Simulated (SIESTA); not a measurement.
The system is NiH2O2.

```xyz
5
Lattice="3.1268 0.0000 0.0000 -1.5634 2.7079 0.0000 0.0000 0.0000 4.6060" Properties=species:S:1:pos:R:3 pbc="T T T"
Ni    0.0000    0.0000    0.0000
O     1.5634    0.9026    3.6143
O     0.0000    1.8053    0.9917
H     1.5634    0.9026    2.5163
H     0.0000    1.8053    2.0897
```

Base run:

| Property | Result |
| --- | --- |
| Program | SIESTA 5.4.2 |
| Functional | vdW-DF-cx |
| Potentials or basis | PseudoDojo 0.4 standard (PBE files) |
| Basis | DZP (energy shift 0.003 Ry; two zetas on semicore shells) |
| Grid cutoff | 800 Ry |
| Energy shift | 0.003 Ry |
| k mesh | 10 × 10 × 6 |
| Occupations | fermi-dirac, width 0.05 eV |
| Spin | collinear spin, ferromagnetic start |
| Starting moments | [1.0, 0.0, 0.0, 0.0, 0.0] μB |

Its results: band gap on the k mesh 0.70 eV, indirect (least direct gap 1.09 eV); pressure -10.0 GPa; net moment 2.00 μB per cell; site moments Ni +1.58; O +0.20; H +0.01 μB; largest force 3.226 eV/Å.

Q: The run is repeated on the same cell with these changes: functional from vdW-DF-cx to BLYP. What comes out?

A: Band gap on the k mesh 0.94 eV, indirect (least direct gap 1.32 eV); pressure -1.2 GPa; net moment 2.00 μB per cell; site moments Ni +1.58; O +0.20; H +0.01 μB; largest force 3.758 eV/Å.

Caveats: short orbitals over semicore shells can move pressures by several GPa; the potentials were made for another functional, which shifts forces and pressure; the basis of atomic orbitals isn't converged, which shifts pressures, moduli and gaps; a cell with one magnetic atom can't hold antiferromagnetic order, which such compounds often take.

A k mesh can miss the band edges.

Wall times with 5 atoms in the input: BLYP band structure, 1.7 min; vdW-DF-cx band structure, 2.2 min. They ran on one thread of Arm Neoverse V2. Launch command of the longer: `siesta NiH2O2.fdf > NiH2O2.out 2>&1`. This isn't a like-for-like benchmark. The hosts were shared with other jobs, which can slow a run.
